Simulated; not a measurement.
Relaxation: CdCl₂

Run with:

```bash
dft run input.yaml --threads 2 --pin off --max-ram 3584MiB --backend cpu --events-out ev --progress --plain --runs-dir out
```

Input:

```yaml
crystal:
  lattice:
    - [3.881329, 0.0, 0.0]
    - [-1.940665, 3.361332, 0.0]
    - [-1.940665, 1.120444, 5.86736]
  atoms:
    - { symbol: Cd, position: [0.0, 0.0, 0.0] }
    - { symbol: Cl, position: [0.25, 0.75, 0.75] }
    - { symbol: Cl, position: [0.75, 0.25, 0.25] }
  symmetry: { tolerance: 0.0003 }
kpoints:
  mp_grid: { grid: [8, 8, 8], shift: [0, 0, 0] }
magnetization:
  spin_polarized: false
scf:
  occupations: { method: fermi_dirac }
  lower_state_search: "off"
hamiltonian:
  pseudopotentials: { kind: paw }
  xc: r2scan
  hubbard:
    projectors: all-electron-ortho-atomic
    sites: [{ species: Cd, l: d, u_eff: 5.27 }]
basis:
  ecutwfc: 500
  fft_grid_basis: typed
relax:
  max_steps: 60
  cell: { p_target: 0.0 }
  f_tol: 0.03
output:
  forces: true
  stress: true
  eigenvalues: true
  bader: true
  populations: true
  elf: true
  write_potential: true
  volumetric_format: npy
  dos:
    e_range: [-12, 8]
    de: 0.05
    projected: { site_lists: { Cd: [Cd], Cl: [Cl] } }
checkpoint:
  read: saved_state
```

Origin of the cell: a database entry, scaled a little.

The smearing width isn't typed, so it takes its default of 0.1 eV.

The saved state is a converged single point of the same cell.

Steps («new basis» is an SCF on plane waves selected anew at the same cell):

```tsv
step	ΔF (meV/atom)	max force component (eV/Å)	P (GPa)	volume (Å³)	SCF iterations	step was
1	0.0	0.326	-1.25	76.55	6	accepted
2	7.2	0.500	1.73	78.94	7	rejected
3	-6.1	0.005	-0.11	77.60	10	accepted
4	-6.4	0.013	0.03	77.70	4	accepted
5	-6.6	0.009	0.09	78.05	5	accepted
6	-6.6	0.002	0.02	78.31	5	accepted
7	-6.6	0.000	0.00	78.46	7	accepted
8	-6.8	0.000	0.00	78.46	5	new basis
```

Before:

Space group R-3m (No. 166); the run's cell has a = 3.881 Å, b = 3.881 Å, c = 6.281 Å, α = 72.00°, β = 108.00°, γ = 120.00°. Shortest distances: Cd–Cl 2.68 Å.

After:

Space group R-3m (No. 166); the run's cell has a = 3.860 Å, b = 3.860 Å, c = 6.475 Å, α = 72.66°, β = 107.34°, γ = 120.00°. Shortest distances: Cd–Cl 2.65 Å.

```xyz
3
Lattice="3.8605 0.0000 0.0000 -1.9302 3.3433 0.0000 -1.9302 1.1144 6.0791" Properties=species:S:1:pos:R:3 pbc="T T T"
Cd    0.0000    0.0000    0.0000
Cl   -1.9302    3.3433    4.6452
Cl    1.9302    1.1144    1.4339
```

```
Free energy lowered by  : 6.8 meV/atom
Volume change           : 2.50 %
Final pressure          : 0.00 GPa
Relaxation steps listed : 8
```

Caveats: the relaxation held the start's symmetry, so the end may be a saddle point.

The run took 83 s on 2 threads of Arm Neoverse V1, on a shared host, peak memory 0.69 GiB, from a saved density.
